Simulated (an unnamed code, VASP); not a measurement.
One calculation of Al5HO8, two programs

```
Al H O
1.0
     5.61533    0.00000    0.00000
    -2.80766    4.86302    0.00000
     0.00000    0.00000    8.82410
Al H O
10 2 16
Direct
  0.33150 0.16575 0.14205
  0.66850 0.83425 0.64205
  0.83425 0.16575 0.14205
  0.16575 0.83425 0.64205
  0.33333 0.66667 0.34842
  0.66667 0.33333 0.84842
  0.66667 0.33333 0.46056
  0.33333 0.66667 0.96056
  0.83425 0.66850 0.14205
  0.16575 0.33150 0.64205
  0.00000 0.00000 0.91060
  0.00000 0.00000 0.41060
  0.16581 0.83419 0.24499
  0.83419 0.16581 0.74499
  0.66837 0.83419 0.24499
  0.33163 0.16581 0.74499
  0.02907 0.51454 0.50645
  0.97093 0.48546 0.00645
  0.48546 0.51454 0.50645
  0.51454 0.48546 0.00645
  0.00000 0.00000 0.52259
  0.00000 0.00000 0.02259
  0.66667 0.33333 0.25343
  0.33333 0.66667 0.75343
  0.16581 0.33163 0.24499
  0.83419 0.66837 0.74499
  0.51454 0.02907 0.00645
  0.48546 0.97093 0.50645
```

The cell comes from a database or a generator and needn't be the stable form of this composition.

Alike in both runs: functional PBE; k mesh 4 × 4 × 2; occupations fermi-dirac, width 0.02 eV; no spin polarisation.

The unnamed code relaxed the structure, and its values are those at the end. VASP's run is a single point on that final structure, the one shown.

```csv
,VASP,unnamed code
version,VASP 6.6.1,unnamed code
potentials or method,"VASP PAW PBE potentials, release 64 (Al, H, O)","plane-wave PAW, scalar-relativistic"
plane-wave cutoff (eV),520,420
valence electrons in the cell,128,128
```

The unnamed code gave:

```
gap on the k mesh at the Fermi level (eV) : 4.87
pressure (GPa)                            : 2.0
rms of the force components (eV/Å)        : 0.003
```

Which values does VASP return?

gap on the k mesh at the Fermi level (eV): 4.87; pressure (GPa): 1.9; rms of the force components (eV/Å): 0.014.

The functional is the same, so the differences come from potentials, cutoffs and numerics. The unnamed code warned: «stress_scf_threshold_loose».

A hybrid or GW would open this gap; PBE tends to underestimate it.

Run times:

|  | unnamed code | VASP |
| --- | --- | --- |
| wall time | 50 s | not given |
| run on | 1 thread | 1 core |
| processor | Arm Neoverse V1 | Intel Xeon 6975P-C (Granite Rapids) |
| launch command | `dft run input.yaml --threads 1 --pin off --max-ram 3072MiB --backend cpu --events-out ev --progress --plain --runs-dir out` | `mpirun -np 1 vasp_std > vasp.out` |

Each run was timed once on a host shared with other jobs, which can slow it. The unnamed code's time covers its whole relaxation, of 4 steps. The unnamed code was a development build.
